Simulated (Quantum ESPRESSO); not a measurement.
# InTe (Fm-3m) in Quantum ESPRESSO: convergence with k mesh

Aim: find how far k mesh must go before the results for InTe settle, at PBE. This setting moves, with any that are tied to it; all else stays.

Everything below comes from runs of Quantum ESPRESSO 7.5. Logs are shortened: lines on timing, memory, paths and dates and some standing lists are left out, and cuts for length are marked.

### Step 1. Starting point

The structure is cubic, space group Fm-3m (No. 225). Conventional cell: a = 6.160 Å, b = 6.160 Å, c = 6.160 Å, α = 90.00°, β = 90.00°, γ = 90.00°. Te (site symmetry m-3m) is surrounded by 6 In at 3.08 Å. Around In (site symmetry m-3m) lie 6 Te at 3.08 Å.

### Step 2. With k mesh 1 × 1 × 1

Contents of pw.in:

```
&CONTROL
  calculation = 'scf'
  prefix = 'pwscf'
  outdir = './tmp'
  pseudo_dir = './pseudo'
  tprnfor = .true.
  tstress = .true.
  disk_io = 'nowf'
/
&SYSTEM
  ibrav = 0
  nat = 2
  ntyp = 2
  ecutwfc = 70
  nbnd = 22
  occupations = 'smearing'
  smearing = 'fd'
  degauss = 0.00999582
/
&ELECTRONS
  conv_thr = 4d-10
  electron_maxstep = 120
  mixing_beta = 0.5
/
ATOMIC_SPECIES
Te   127.6000 Te_ONCV_PBE-1.2.upf
In   114.8180 In_ONCV_PBE-1.2.upf
CELL_PARAMETERS angstrom
   0.0000000000    3.0800000000    3.0800000000
   3.0800000000    0.0000000000    3.0800000000
   3.0800000000    3.0800000000    0.0000000000
ATOMIC_POSITIONS crystal
Te     0.5000000000    0.5000000000    0.5000000000
In     0.0000000000    0.0000000000    0.0000000000
K_POINTS automatic
1 1 1 0 0 0
```

Potentials or basis: SG15 PBE 1.2.

Command:

```console
$ OMP_NUM_THREADS=1 pw.x -in pw.in > pw.out
```

Run time: 2.3 s. Hardware: 1 thread of Arm Neoverse V1, shared host; peak memory 0.05 GiB.

Results:

```yaml
Free_energy: -3792.7146 eV
Pressure: 52.1 GPa
Band_gap_on_the_k_mesh: none (metal or under the smearing width)
```

### Step 3. With k mesh 2 × 2 × 2

pw.in, as its differences from that of step 2:

```diff
@@ -35,2 +35,2 @@
 K_POINTS automatic
-1 1 1 0 0 0
+2 2 2 0 0 0
```

Potentials or basis: SG15 PBE 1.2.

Command:

```console
$ OMP_NUM_THREADS=1 pw.x -in pw.in > pw.out
```

Run time: 5.7 s. Hardware: 1 thread of Arm Neoverse V1, shared host; peak memory 0.06 GiB.

What came out:

| Item | Value |
| --- | --- |
| Free energy | -3800.9639 eV |
| Pressure | 9.0 GPa |
| Band gap on the k mesh | none (metal or under the smearing width) |

### Step 4. With k mesh 4 × 4 × 4

pw.in, as its differences from that of step 3:

```diff
@@ -35,2 +35,2 @@
 K_POINTS automatic
-2 2 2 0 0 0
+4 4 4 0 0 0
```

Command:

```console
$ OMP_NUM_THREADS=1 pw.x -in pw.in > pw.out
```

Run time: 13 s. Hardware: 1 thread of Arm Neoverse V1, shared host; peak memory 0.06 GiB.

What came out:

```
Free energy            : -3801.6486 eV
Pressure               : 2.6 GPa
Band gap on the k mesh : none (metal or under the smearing width)
```

### Step 5. With k mesh 5 × 5 × 5

pw.in, as its differences from that of step 4:

```diff
@@ -35,2 +35,2 @@
 K_POINTS automatic
-4 4 4 0 0 0
+5 5 5 0 0 0
```

Command:

```console
$ OMP_NUM_THREADS=1 pw.x -in pw.in > pw.out
```

Run time: 16 s. Hardware: 1 thread of Arm Neoverse V1, shared host; peak memory 0.07 GiB.

Results:

```yaml
Free_energy: -3801.5441 eV
Pressure: 3.0 GPa
Band_gap_on_the_k_mesh: none (metal or under the smearing width)
```

### Step 6. With k mesh 6 × 6 × 6

pw.in, as its differences from that of step 5:

```diff
@@ -35,2 +35,2 @@
 K_POINTS automatic
-5 5 5 0 0 0
+6 6 6 0 0 0
```

Potentials or basis: SG15 PBE 1.2.

Command:

```console
$ OMP_NUM_THREADS=1 pw.x -in pw.in > pw.out
```

Run time: 25 s. Hardware: 1 thread of Arm Neoverse V1, shared host; peak memory 0.08 GiB.

The run converged. Its results:

```
Free energy            : -3801.5548 eV
Pressure               : 3.1 GPa
Band gap on the k mesh : none (metal or under the smearing width)
```

### Step 7. With k mesh 7 × 7 × 7

pw.in, as its differences from that of step 6:

```diff
@@ -35,2 +35,2 @@
 K_POINTS automatic
-6 6 6 0 0 0
+7 7 7 0 0 0
```

Command:

```console
$ OMP_NUM_THREADS=1 pw.x -in pw.in > pw.out
```

Wall time 32 s (1 thread of Arm Neoverse V1, shared host); peak memory 0.08 GiB.

The run converged. Its results:

* Free energy: -3801.5592 eV
* Pressure: 3.3 GPa
* Band gap on the k mesh: none (metal or under the smearing width)

### Step 8. With k mesh 8 × 8 × 8

pw.in, as its differences from that of step 7:

```diff
@@ -35,2 +35,2 @@
 K_POINTS automatic
-7 7 7 0 0 0
+8 8 8 0 0 0
```

Command:

```console
$ OMP_NUM_THREADS=1 pw.x -in pw.in > pw.out
```

Wall time 46 s (1 thread of Arm Neoverse V1, shared host); peak memory 0.09 GiB.

Results (log left out):

```
Free energy            : -3801.5794 eV
Pressure               : 3.1 GPa
Band gap on the k mesh : none (metal or under the smearing width)
```

### Step 9. With k mesh 10 × 10 × 10

pw.in, as its differences from that of step 8:

```diff
@@ -35,2 +35,2 @@
 K_POINTS automatic
-8 8 8 0 0 0
+10 10 10 0 0 0
```

Potentials or basis: SG15 PBE 1.2.

Command:

```console
$ OMP_NUM_THREADS=1 pw.x -in pw.in > pw.out
```

It took 74 s on 1 thread of Arm Neoverse V1, shared host; peak memory 0.11 GiB.

It converged, with:

```yaml
Free_energy: -3801.5922 eV
Pressure: 3.0 GPa
Band_gap_on_the_k_mesh: none (metal or under the smearing width)
```

### Step 10. With k mesh 11 × 11 × 11

pw.in, as its differences from that of step 9:

```diff
@@ -35,2 +35,2 @@
 K_POINTS automatic
-10 10 10 0 0 0
+11 11 11 0 0 0
```

Potentials or basis: SG15 PBE 1.2.

Command:

```console
$ OMP_NUM_THREADS=1 pw.x -in pw.in > pw.out
```

pw.out:

```text
This program is part of the open-source Quantum ESPRESSO suite
     for quantum simulation of materials; please cite
         "P. Giannozzi et al., J. Phys.:Condens. Matter 21 395502 (2009);
         "P. Giannozzi et al., J. Phys.:Condens. Matter 29 465901 (2017);
         "P. Giannozzi et al., J. Chem. Phys. 152 154105 (2020);
     in publications or presentations arising from this work. More details at

     Message from routine setup:
     using ibrav=0 with symmetry is DISCOURAGED, use correct ibrav instead

     G-vector sticks info
     --------------------
     sticks:   dense  smooth     PW     G-vecs:    dense   smooth      PW
     Sum        1285    1285    379                30923    30923    4957

     Using Slab Decomposition

     bravais-lattice index     =            0
     lattice parameter (alat)  =       8.2312  a.u.
     unit-cell volume          =     394.3472 (a.u.)^3
     number of atoms/cell      =            2
     number of atomic types    =            2
     number of electrons       =        29.00
     number of Kohn-Sham states=           22
     kinetic-energy cutoff     =      70.0000  Ry
     charge density cutoff     =     280.0000  Ry
     scf convergence threshold =      4.0E-10
     mixing beta               =       0.5000
     number of iterations used =            8  plain     mixing
     Exchange-correlation= PBE
                           (   1   4   3   4   0   0   0)

     celldm(1)=   8.231227  celldm(2)=   0.000000  celldm(3)=   0.000000
     celldm(4)=   0.000000  celldm(5)=   0.000000  celldm(6)=   0.000000

     crystal axes: (cart. coord. in units of alat)
               a(1) = (   0.000000   0.707107   0.707107 )
[... 38 lines left out ...]
   Cartesian axes

     site n.     atom                  positions (alat units)
         1        Te     tau(   1) = (   0.7071068   0.7071068   0.7071068  )
         2        In     tau(   2) = (   0.0000000   0.0000000   0.0000000  )

     number of k points=    56  Fermi-Dirac smearing, width (Ry)=  0.0100
                       cart. coord. in units 2pi/alat
        k(    1) = (   0.0000000   0.0000000   0.0000000), wk =   0.0015026
        k(    2) = (   0.0642824   0.0642824  -0.0642824), wk =   0.0120210
        k(    3) = (   0.1285649   0.1285649  -0.1285649), wk =   0.0120210
        k(    4) = (   0.1928473   0.1928473  -0.1928473), wk =   0.0120210
        k(    5) = (   0.2571297   0.2571297  -0.2571297), wk =   0.0120210
        k(    6) = (   0.3214122   0.3214122  -0.3214122), wk =   0.0120210
[... 48 lines left out ...]
        k(   55) = (  -0.0642824  -0.4499770   0.7071068), wk =   0.0360631
        k(   56) = (   0.0000000  -0.3856946   0.6428243), wk =   0.0360631

     Dense  grid:    30923 G-vectors     FFT dimensions: (  45,  45,  45)

     Initial potential from superposition of free atoms

     starting charge      28.8566, renormalised to      29.0000
     Starting wfcs are random

     Self-consistent Calculation

     iteration #  1     ecut=    70.00 Ry     beta= 0.50
     Davidson diagonalization with overlap
     ethr =  1.00E-02,  avg # of iterations =  8.9

     Threshold (ethr) on eigenvalues was too large:
     Diagonalizing with lowered threshold

     Davidson diagonalization with overlap
     ethr =  1.16E-04,  avg # of iterations =  5.9

     total energy              =    -279.40788272 Ry
     estimated scf accuracy    <       0.02199212 Ry
[... 43 lines left out ...]
     iteration #  8     ecut=    70.00 Ry     beta= 0.50
     Davidson diagonalization with overlap
     ethr =  4.89E-12,  avg # of iterations =  2.2

     End of self-consistent calculation

          k = 0.0000 0.0000 0.0000 (  3839 PWs)   bands (ev):

   -26.0808 -26.0808 -26.0779 -26.0779 -26.0779  -3.7505  -3.7505  -3.7272
    -3.7272  -3.7272  -1.6312   8.7800   9.3700   9.3700   9.3700  16.3797
    16.3797  16.3797  16.5677  16.5677  16.5677  18.3315
[... 327 lines left out ...]
   -26.0810 -26.0802 -26.0775 -26.0772 -26.0763  -3.8867  -3.7598  -3.7211
    -3.7129  -3.6864   0.1163   5.3619   6.4575   6.9592  11.1741  13.7002
    16.0717  16.7078  18.6610  19.3601  22.6434  23.1573

     the Fermi energy is    10.9850 ev

!    total energy              =    -279.41184284 Ry
     estimated scf accuracy    <          3.4E-10 Ry
     smearing contrib. (-TS)   =      -0.00342297 Ry
     internal energy E=F+TS    =    -279.40841987 Ry

     The total energy is F=E-TS. E is the sum of the following terms:
     one-electron contribution =    -105.28527995 Ry
     hartree contribution      =      64.75015477 Ry
     xc contribution           =     -32.53754220 Ry
     ewald contribution        =    -206.33575250 Ry

     convergence has been achieved in   8 iterations

     Forces acting on atoms (cartesian axes, Ry/au):

     atom    1 type  1   force =    -0.00000000    0.00000000    0.00000000
     atom    2 type  2   force =     0.00000000   -0.00000000   -0.00000000

     Total force =     0.000000     Total SCF correction =     0.000000

     Computing stress (Cartesian axis) and pressure

          total   stress  (Ry/bohr**3)                   (kbar)     P=       29.98
   0.00020379  -0.00000000  -0.00000000           29.98       -0.00       -0.00
  -0.00000000   0.00020379   0.00000000           -0.00       29.98        0.00
  -0.00000000   0.00000000   0.00020379           -0.00        0.00       29.98

=------------------------------------------------------------------------------=
   JOB DONE.
=------------------------------------------------------------------------------=
```

Wall time 87 s (1 thread of Arm Neoverse V1, shared host); peak memory 0.13 GiB.

Results:

* Free energy: -3801.5918 eV
* Pressure: 3.0 GPa
* Band gap on the k mesh: none (metal or under the smearing width)

### Step 11. Result

```
      k mesh  energy less the tightest run, at zero smearing (meV/atom)  pressure (GPa)  SCF cycles  CPU time (s)  peak memory (GiB)
   1 × 1 × 1                                                    4519.21           52.13           9           2.3               0.05
   2 × 2 × 2                                                     302.50            9.00           9           5.7               0.06
   4 × 4 × 4                                                     -33.55            2.57           8            13               0.06
   5 × 5 × 5                                                      32.31            2.96           8            16               0.07
   6 × 6 × 6                                                      24.91            3.08           8            25               0.08
   7 × 7 × 7                                                      23.29            3.25           8            32               0.08
   8 × 8 × 8                                                       8.92            3.14           8            46               0.09
10 × 10 × 10                                                      -0.30            3.01           8            74               0.11
11 × 11 × 11                                                       0.00            3.00           8            87               0.13
```

Against the tightest run, the energy stays within 1 meV/atom from 10 × 10 × 10 on; the pressure stays within 0.1 GPa from 10 × 10 × 10 on. Meshes of other sizes hit other points, so gaps and Fermi surfaces needn't settle smoothly. The tightest run that finished is the yardstick and may itself not be fully converged.
